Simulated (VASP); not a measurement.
The system is Cs2InAgCl6.

```
Cs In Ag Cl
1.0
     0.00000    5.23450    5.23450
     5.23450    0.00000    5.23450
     5.23450    5.23450    0.00000
Cs In Ag Cl
2 1 1 6
Direct
  0.75000 0.75000 0.75000
  0.25000 0.25000 0.25000
  0.00000 0.00000 0.00000
  0.50000 0.50000 0.50000
  0.76021 0.76021 0.23979
  0.23979 0.23979 0.76021
  0.76021 0.23979 0.76021
  0.23979 0.76021 0.76021
  0.23979 0.76021 0.23979
  0.76021 0.23979 0.23979
```

Base run:

* Program: VASP 6.6.1
* Functional: PBEsol
* Potentials or basis: VASP PAW PBE potentials, release 64 (Cs_sv, In_d, Ag, Cl)
* Cutoff: 520 eV
* k mesh: 4 × 4 × 4
* Occupations: fermi-dirac, width 0.05 eV
* Spin: no spin polarisation
* Hubbard terms: Ag d U = 5 eV

Its results: band gap on the k mesh 1.71 eV, direct; pressure -0.4 GPa; largest force 0.280 eV/Å.

After a change of settings the same cell gave: band gap on the k mesh 1.81 eV, direct; pressure -0.4 GPa; largest force 0.277 eV/Å. Which change was it?
A. hubbard terms from Ag d U = 5 eV to none
B. hubbard terms from Ag d U = 5 eV to Ag d U = 6 eV
C. hubbard terms from Ag d U = 5 eV to Ag d U = 4 eV

B.

Caveats: the PAW data sets were made with another functional, which shifts forces and pressure a little; spin-orbit coupling is left out, which moves the levels of the heavy elements.

Wall time of the runs with 10 atoms in the input: PBEsol single point, 3.5 min; PBEsol+U single point (6 runs), 3.4 to 4.7 min each. They ran on one MPI rank of Intel Xeon Platinum 8488C (Sapphire Rapids). Launch command: `mpirun -np 1 vasp_std > vasp.out`. The times give a sense of scale, and aren't a controlled comparison. The hosts were shared, so the times are rough.
